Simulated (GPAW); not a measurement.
# ScPt in GPAW: convergence with plane-wave cutoff (eV)

Input of the first run (plane-wave cutoff (eV) 200); the others differ in this setting and in those tied to it:

Contents of run.py:

```python
from ase import Atoms
from ase.dft.bandgap import bandgap
from ase.io import write
from ase.units import GPa
from gpaw import GPAW, PW, setup_paths

setup_paths.insert(0, '.')

atoms = Atoms(['Pt', 'Sc'],
              cell=[[3.27, 0.0, 0.0],
                    [0.0, 3.27, 0.0],
                    [0.0, 0.0, 3.27]],
              scaled_positions=[[0.0, 0.0, 0.0],
                                [0.5, 0.5, 0.5]],
              pbc=True)

calc = GPAW(mode=PW(200),
            xc='PBEsol',
            kpts={'size': (8, 8, 8), 'gamma': True},
            occupations={'name': 'fermi-dirac', 'width': 0.05},
            nbands=26,
            convergence={'density': 1e-05, 'energy': 1e-05},
            maxiter=100,
            txt='gpaw.txt')
atoms.calc = calc
energy = atoms.get_potential_energy()
forces = atoms.get_forces()
stress = atoms.get_stress()
calc.write('gs.gpw')
write('result.traj', atoms)
print(f'Energy: {energy:.6f} eV')
print('Forces (eV/A):')
print(forces.round(4))
print('Stress (GPa):', (stress / GPa).round(3))
print('Fermi level:', round(calc.get_fermi_level(), 4), 'eV')
print(f'Gap: {bandgap(calc)[0]:.4f} eV, direct: {bandgap(calc, direct=True)[0]:.4f} eV')
```

Potentials or basis: PAW data sets generated in the run's folder for this functional, pw.

The run is started by

```console
$ gpaw-setup -f PBEsol Pt Sc
$ OMP_NUM_THREADS=1 python run.py
```

Hardware: 1 thread of Arm Neoverse V1, with other jobs on the host.

Question: The values tried are 200, 250, 300, 350, 400, 500, 600, 800, 1000, loosest first. From which on does the pressure stay within 0.1 GPa of the tightest run that finished?

Answer: From 600 on.

```
plane-wave cutoff (eV)  energy less the tightest run, at zero smearing (meV/atom)  pressure (GPa)  SCF cycles  CPU time (s)  peak memory (GiB)
                   200                                                     748.91          -10.92          11            13               0.13
                   250                                                     420.39          -10.76          11            14               0.13
                   300                                                     189.77           -7.87          11            16               0.13
                   350                                                      65.91           -4.50          11            17               0.14
                   400                                                      19.90           -2.49          11            18               0.14
                   500                                                       2.38           -1.43          11            27               0.15
                   600                                                       0.55           -1.34          11            25               0.16
                   800                                                       0.02           -1.31          11            44               0.19
                  1000                                                       0.00           -1.31          11            48                0.2
```

Against the tightest run, the energy stays within 1 meV/atom from 600 on. The tightest run that finished is the yardstick and may itself not be fully converged.

Spin-orbit coupling is left out, which matters for the levels of Pt.
